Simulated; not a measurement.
**Stress against strain in TiPbO3**

```xyz
5
Lattice="3.8992 0.0000 0.0000 0.0000 3.8992 0.0000 0.0000 0.0000 4.1499" Properties=species:S:1:pos:R:3 pbc="T T T"
Ti    1.9496    1.9496    2.2335
Pb    0.0000    0.0000    0.0000
O     1.9496    1.9496    0.4689
O     1.9496    0.0000    2.5522
O     0.0000    1.9496    2.5522
```

Atom numbers follow the list: Ti1, Pb2, O3, O4, O5.

The cell is a measured one (Crystallography Open Database entry 2107521); the temperature and pressure of the measurement aren't taken into account, and nothing was relaxed.

Spin–orbit coupling is left out, though it moves levels of the heavy atoms by tenths of an eV or more.

Method: DFT, PBEsol, all-electron LAPW, scalar-relativistic.

Sampling and basis: a Γ-centred 9×9×8 k mesh, Fermi–Dirac smearing of 0.03 eV, basis error target 0.5 meV/atom, no spin polarisation.

The strain is applied along the Cartesian axes of the cell as listed (the other components stay zero). Fractional coordinates are held (clamped ions).

σ is the change of stress from the unstrained cell, whose pressure is -1.01 GPa (positive in compression); in σ tension is positive, so slopes are stress–strain coefficients at that pressure.

Only quantities that a quadratic follows smoothly over the whole series are listed; rougher ones are left out.

| εxx = εyy | σzz (GPa) | σxx (GPa) |
| --- | --- | --- |
| -0.0300 | -8.06 | -14.18 |
| -0.0100 | -2.46 | -4.19 |
| 0.0000 | 0.00 | 0.00 |
| 0.0100 | 2.26 | 3.73 |
| 0.0200 | 4.32 | 7.03 |
| 0.0300 | 6.21 | 9.96 |

Q: Fit the series and read off the stiffness at zero strain.

A: Least-squares fits y = p0 + p1 x + p2 x² to the rows give σzz (GPa): p1 = 237, p2 = -1000; σxx (GPa): p1 = 401, p2 = -2300. So C13 + C23 = 237 GPa and C11 + C12 = 401 GPa, for these axes.

Q: One run, at εxx = εyy = -0.0200, is withheld. Predict its row.

A: The fits give -5.16, -8.97; the run gave -5.14, -8.90.

Cost: 7 timed runs behind this (inputs of 5 atoms) took 4 to 5.5 min of wall time each (median 4.3 min), on 2 threads of Arm Neoverse V1 or Arm Neoverse V2. Launch command: `dft run input.yaml --threads 2 --pin off --max-ram 8192MiB --backend cpu --events-out ev --progress --plain --runs-dir out`. The hosts were shared with other jobs. The program was a development build.
